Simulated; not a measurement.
**TiOF2 (P4/mmm)**

Level of theory: DFT PBE, scalar-relativistic, plane waves, PAW.

Plane waves to 420 eV, a k mesh through Γ of 8×8×8 on the computed 4-atom cell and Gaussian smearing (0.02 eV); no spin polarisation.

The structure is relaxed at this level of theory with its symmetry kept. Whether it is the stable form of this composition wasn't checked.

```yaml
crystal:
  lattice:
    - [3.94569, 0.00000, 0.00000]
    - [0.00000, 3.94569, 0.00000]
    - [0.00000, 0.00000, 3.68842]
  atoms:
    - { symbol: Ti, position: [0.00000, 0.00000, 0.00000] }
    - { symbol: O, position: [0.00000, 0.00000, 0.50000] }
    - { symbol: F, position: [0.50000, 0.00000, 0.00000] }
    - { symbol: F, position: [0.00000, 0.50000, 0.00000] }
```

**Question.** Formation energy from the elements' standard states (uncorrected)?

**Answer.** -3.194 eV/atom.

**Question.** Kohn–Sham band gap?

**Answer.** 2.18 eV, indirect from (0.000, 0.484, 0.000) to Γ.

**Question.** Löwdin character of the top 1 eV of the valence band?

**Answer.** O 2p 75 %, F 2p 14 %, Ti 3d 10 %.

**Question.** Löwdin character of the lowest 1 eV of the conduction band?

**Answer.** Ti 3d 89 %, F 2p 7 %.

**Question.** Electron masses at the edge by Cartesian direction of the standard setting (m_e; degenerate bands sorted by energy; no spin-orbit coupling)?

**Answer.** x: 1.0; y: 1.0; z: 27.

**Question.** Hole masses at the edge by Cartesian direction of the standard setting (m_e; degenerate bands sorted by energy; no spin-orbit coupling)?

**Answer.** x: 1.2; y: 21; z: 0.38.

**Question.** Bulk modulus?

**Answer.** 125 GPa.

**Question.** Its pressure derivative?

**Answer.** 4.6.

**Question.** Electronic dielectric constant xx, yy, zz of the standard setting (independent particles)?

**Answer.** 3.1, 3.1, 7.9.

**Question.** Bader charges (e)?

**Answer.** Ti (1 in the cell) 2.38, O (1 in the cell) -1.00, F (2 in the cell) -0.69.

A ferromagnetic start lost its moments in a first run, so spin was left out; other magnetic orders weren't tried.

Cost: 12 runs of about 3.1 core-minutes in all, on Intel Xeon 6975P-C (Granite Rapids) (shared hosts).